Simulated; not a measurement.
The system is GdTe.

```
Gd Te
1.0
     0.00000    3.11293    3.11293
     3.11293    0.00000    3.11293
     3.11293    3.11293    0.00000
Gd Te
1 1
Direct
  0.00000 0.00000 0.00000
  0.50000 0.50000 0.50000
```

The cell comes from a database or a generator and needn't be the stable form of this composition.

```yaml
Program: an electronic-structure code
Task: single point
Functional: PBE
Potentials_or_basis: built-in PAW
Cutoff: "420 eV (not typed: the program's choice for these potentials)"
k_mesh: 7 × 7 × 7
Occupations: fermi-dirac, width 0.05 eV
Spin: collinear spin, ferromagnetic start
Starting_moments: "[7.0, 0.0] μB"
```

On this cell: pressure 1.0 GPa; largest force zero by symmetry; net moment 6.80 μB per cell; site moments Gd +6.78; Te -0.03 μB; band gap on the k mesh none (metal or under the smearing width).

The same run follows on a disturbed copy (atoms moved at random, drawn with an rms of 0.05 Å):

```xyz
2
Lattice="0.0000 3.1129 3.1129 3.1129 0.0000 3.1129 3.1129 3.1129 0.0000" Properties=species:S:1:pos:R:3 pbc="T T T"
Gd   -0.0189    0.0002    0.0071
Te    3.1007    3.0822    3.0846
```

**Question.** What does the disturbed cell give?

**Answer.** The energy (extrapolated to zero smearing) moves by +3.2 meV/atom; pressure 1.0 GPa; largest force 0.272 eV/Å; net moment 6.80 μB per cell; site moments Gd +6.77; Te -0.03 μB; band gap on the k mesh none (metal or under the smearing width).

Forces in eV/Å, atoms in the order of the input:
```
Gd   0.038 -0.177 -0.203
Te  -0.038  0.177  0.203
```

Stress tensor (GPa, compression positive):
```
 0.95  0.00  0.00
 0.00  1.03 -0.02
 0.00 -0.02  1.05
```

Caveats: spin-orbit coupling is left out, which moves the levels of the heavy elements; a cell with one magnetic atom can't hold antiferromagnetic order, which such compounds often take; without U or exact exchange the f levels are misplaced, which can shift volumes.

Time and hardware: of two timed runs behind this (PBE single point; inputs of 2 atoms), the shorter took 2.6 s of wall time and the longer 33 s, on 2 threads of Arm Neoverse V2. Launch command: `dft run input.yaml --threads 2 --pin off --max-ram 5120MiB --backend cpu --events-out ev --progress --plain --runs-dir out`. The hosts were shared, and the program was a development build.
